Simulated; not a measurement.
Level of theory: DFT PBE, scalar-relativistic, plane waves, PAW. All cells share a 420 eV cutoff and Γ-centred k meshes spaced at most about 0.3 Å⁻¹ (about 0.25 or finer for metals, 2π included). No spin polarisation.

Each guess is relaxed in cell and atoms at zero pressure, on a coarse mesh first where it starts far from rest and then on a converged one. The steps can't lower the symmetry of the start, but it can rise. Energies are static (0 K, no zero-point motion).

Two unrelaxed guesses for BeAu:

A.

```cif
data_structure
_symmetry_space_group_name_H-M 'Fm-3m'
_symmetry_Int_Tables_number 225
_cell_length_a 4.9408
_cell_length_b 4.9408
_cell_length_c 4.9408
_cell_angle_alpha 90.000
_cell_angle_beta 90.000
_cell_angle_gamma 90.000
_cell_volume 120.61
loop_
_atom_site_label
_atom_site_type_symbol
_atom_site_symmetry_multiplicity
_atom_site_Wyckoff_symbol
_atom_site_fract_x
_atom_site_fract_y
_atom_site_fract_z
_atom_site_occupancy
Be1 Be 4 b 0.50000 0.00000 0.00000 1
Au1 Au 4 a 0.00000 0.00000 0.00000 1
```

B.

```cif
data_structure
_symmetry_space_group_name_H-M 'P4_2/mmc'
_symmetry_Int_Tables_number 131
_cell_length_a 3.1949
_cell_length_b 3.1949
_cell_length_c 5.6197
_cell_angle_alpha 90.000
_cell_angle_beta 90.000
_cell_angle_gamma 90.000
_cell_volume 57.36
loop_
_atom_site_label
_atom_site_type_symbol
_atom_site_symmetry_multiplicity
_atom_site_Wyckoff_symbol
_atom_site_fract_x
_atom_site_fract_y
_atom_site_fract_z
_atom_site_occupancy
Be1 Be 2 e 0.00000 0.00000 0.75000 1
Au1 Au 2 c 0.50000 0.00000 0.50000 1
```

Task: Where do they end, and which end is lower?

Result: A ends lower, by 173 meV/atom. A: Fm-3m at 15.1 Å³/atom → Fm-3m (rock salt type) at 14.3 Å³/atom; B: P4_2/mmc at 14.3 Å³/atom → P4_2/mmc at 15.1 Å³/atom. Counting all near atoms (those within 1.25 times the shortest distance at each site; a plus sign parts nearer from farther groups), the end of A has Be 6, Au 6 and the end of B has Be 4+4, Au 4+4. End of A. Conventional cell: a = 4.855 Å. Be is surrounded by 6 Au at 2.43 Å; Au is surrounded by 6 Be at 2.43 Å. End of B. Conventional cell: a = 2.745 Å, c = 8.005 Å. Be is surrounded by 4 Au at 2.43 Å and 4 Be at 2.75 Å; around Au lie 4 Be at 2.43 Å and 4 Au at 2.75 Å.

Ends held by symmetry can be saddle points. Neither end is the lowest form computed: that has the FeSi (B20) type, space group P2_13 (No. 198), is reached from a Materials Project cell and lies 244 meV/atom below the better end. Even the lowest of the cells shown lies +0.10 eV/atom against the elements. These runs have no spin–orbit coupling, which can matter for Au. Some structure types and database cells were kept out of the candidates from the start, so a known form may be missing.
